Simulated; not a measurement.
The system is VO2.

```xyz
3
Lattice="2.5121 -1.5336 0.0000 2.5121 1.5336 0.0000 -1.5529 0.0000 4.8032" Properties=species:S:1:pos:R:3 pbc="T T T"
V     0.0000    0.0000    0.0000
O     0.0740    0.0000    3.8374
O     3.3972    0.0000    0.9658
```

The cell comes from a database or a generator and needn't be the stable form of this composition.

* Program: an electronic-structure code
* Task: single point
* Functional: PBE
* Potentials or basis: built-in PAW
* Cutoff: 420 eV (not typed: the program's choice for these potentials)
* k mesh: 10 × 10 × 6
* Occupations: fermi-dirac, width 0.05 eV
* Spin: collinear spin, ferromagnetic start
* Starting moments: [2.0, 0.0, 0.0] μB

On this cell: pressure -7.3 GPa; largest force 0.510 eV/Å; net moment 1.00 μB per cell; site moments V +0.82; O -0.04 μB; band gap on the k mesh none (metal or under the smearing width).

The same run follows on a disturbed copy (atoms moved at random, drawn with an rms of 0.05 Å):

```
V O
1.0
     2.51207   -1.53360    0.00000
     2.51207    1.53360    0.00000
    -1.55291    0.00000    4.80323
V O
1 2
Direct
  0.98061 0.00650 0.00618
  0.25115 0.26963 0.79480
  0.74762 0.73799 0.19751
```

**Question.** What changes?

**Answer.** The energy (extrapolated to zero smearing) moves by +10.6 meV/atom; pressure -6.2 GPa; largest force 1.115 eV/Å; net moment 1.00 μB per cell; site moments V +0.79; O -0.03, -0.05 μB; band gap on the k mesh none (metal or under the smearing width).

Forces in eV/Å, atoms in the order of the input:
```
V    0.048  0.152 -1.103
O    0.420 -0.232  0.921
O   -0.468  0.080  0.183
```

Stress tensor (GPa, compression positive):
```
 -5.41  -0.01  -3.63
 -0.01 -10.69   1.32
 -3.63   1.32  -2.46
```

Caveats: semilocal functionals often make such compounds metallic where correlation or magnetic order opens a gap, which also shifts bond lengths.

Of two timed runs behind this (PBE single point; inputs of 3 atoms), the shorter needed 19 s of wall time and the longer 43 s, on one thread of Intel Xeon at 2.3 GHz. Launch command: `dft run input.yaml --threads 1 --pin off --max-ram 3584MiB --backend cpu --events-out ev --progress --plain --runs-dir out`. The hosts were shared, so the times are rough. The program was a development build.
